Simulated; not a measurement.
Ta2C, DFT, LDA, all-electron PAW with datasets made for the crystal, scalar-relativistic, run on 1 thread of Arm Neoverse V1 on a shared host.

The cell comes from COD entry 8101059, which wasn't checked; take it as a given geometry. The listed cell was then made from it by scaling, straining or moving an atom.

Command: `dft run input.yaml --threads 1 --pin off --max-ram 4096MiB --backend cpu --events-out ev --progress --plain --runs-dir out`

```yaml
crystal:
  lattice:
    - [3.074841728, 0.0, 0.0]
    - [-1.537420864, 2.6628910491, 0.0]
    - [0.0, 0.0, 4.9464]
  atoms:
    - { symbol: Ta, position: [0.3333333333, 0.6666666667, 0.25201] }
    - { symbol: Ta, position: [0.6666666667, 0.3333333333, 0.74799] }
    - { symbol: C, position: [0.0, 0.0, 0.0] }
kpoints:
  mp_grid: { grid: [15, 15, 8] }
scf:
  occupations: { method: fermi_dirac, width: 0.03 }
hamiltonian:
  xc: lda
  pseudopotentials: { kind: all_electron, datasets: crystal }
output:
  forces: true
  stress: true
  eigenvalues: true
  efg: { contact_densities: true }
```

Problem. How large is the problem that the program sets up?

Solution. 192 irreducible k-points, 989 plane waves at Γ, 39 bands.

Problem. About how long does it take, and how much memory does it use?

Solution. 110 s of wall time for 11 SCF iterations, with a peak of 1.7 GiB. Times on shared machines scatter by tens of per cent.

Problem. And the same cell and mesh by PAW (frozen-core files), asked for forces, stress, eigenvalues, efg, on the same hardware?

Solution. 8.9 s, peak memory 0.44 GiB.
